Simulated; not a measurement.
**Li3BrO (Pm-3m) under several functionals**

Plane-wave DFT with scalar-relativistic PAW potentials. The same structure was relaxed (cell and atoms, symmetry kept) in separate runs at each level. No spin polarisation.

```tsv
level	cutoff (eV)	k mesh	V (Å³/atom)	a (Å)	gap (eV)	B0 (GPa)
PBE+D3(BJ)	420	6×6×6	11.868	3.900	4.47	–
PBEsol	420	6×6×6	12.205	3.937	4.32	–
r2SCAN	500	6×6×6	12.353	3.953	5.17	53
```

Where does PBE (420 eV, k mesh 6×6×6) fall?

V (Å³/atom) 12.677, a (Å) 3.987, gap (eV) 4.40, B0 (GPa) 49. Its volume is the largest of the set. The usual order of volumes, PBEsol < PBE, holds here (12.205, 12.677 Å³/atom). As a rule PBEsol, built on the gradient expansion of slowly varying densities, lies between LDA and PBE; PBE's stronger gradient term for exchange weakens bonds. Adding D3 to PBE changes the volume by -6.4 %; the term is attractive, so it pulls cells in. In ionic crystals its C6 for cations, set by coordination number and not by charge, is often too large, so it can pull in too far. r2SCAN lies 2.6 % under PBE in volume. B0 goes from 53.2 to 49.1 GPa as the volume grows by 2.6 %; on one curve with B' = 4.1 the volume alone, B ∝ V^(−B'), would give 47.9 GPa, and the rest of the difference is the functional's own stiffness. Each gap belongs to its own cell, so it mixes the functional's effect with that of the volume; gaps are the least found on the k mesh or on a band path.

Wall times with 5 atoms in the input, where recorded: PBE single point (7 runs), 3 to 3.4 s each; r2SCAN single point (4 runs), 3.6 to 3.9 s each; PBEsol cell relaxation, 7 s; PBE+D3(BJ) cell relaxation, 12 s; r2SCAN cell relaxation, 18 s; PBE cell relaxation, 28 s. They ran on one thread of Intel Xeon at 2.5 GHz (Skylake/Cascade Lake), where recorded. This isn't a like-for-like benchmark. Some hosts were shared, so the times are rough. The program was a development build.
